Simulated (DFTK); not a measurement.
## HgF2 under changes of volume

One of the cells (14.169 Å³/atom); the others are scaled copies at fixed shape and fractional positions:

```
Hg F
1.0
     0.00000    2.77000    2.77000
     2.77000    0.00000    2.77000
     2.77000    2.77000    0.00000
Hg F
1 2
Direct
  0.00000 0.00000 0.00000
  0.75000 0.75000 0.75000
  0.25000 0.25000 0.25000
```

```yaml
Program: DFTK 0.8.2
Functional: PBEsol
Potentials_or_basis: dojo.nc.sr.pbesol.v0_4_1.standard.upf (PBEsol)
Cutoff: 1143 eV
k_mesh: 8 × 8 × 8
Occupations: fermi-dirac, width 0.05 eV
Spin: no spin polarisation
```

```tsv
volume (Å³/atom)	energy over the lowest point (meV/atom)	pressure (GPa)
13.319	?	?
13.603	6.31	4.1
13.886	1.16	1.7
14.169	0.00	-0.4
14.453	2.38	-2.3
14.736	7.89	-3.9
15.019	16.18	-5.4
```

Problem. What does the run at 13.319 Å³/atom give?

Solution. Energy over the lowest point 15.97 meV/atom; pressure 6.8 GPa.

Worked out: A Birch-Murnaghan fit of order 3 (a polynomial in V^(-2/3)) to the other rows has its minimum at 14.12 Å³/atom with B0 = V·E''(V) = 102 GPa and B' = 5.0. It gives 15.99 meV/atom at 13.319 Å³/atom, against the run's 15.97, and -dE/dV = 6.8 GPa, against 6.8.

Energies are extrapolated to zero smearing.

Run times: 7 timed runs behind this (PBEsol single point; inputs of 3 atoms) needed 3.7 to 5.1 min of wall time each (median 4 min), on one thread of AMD EPYC 7571. Launch command: `julia --threads=1 run.jl`. The hosts were shared with other jobs.
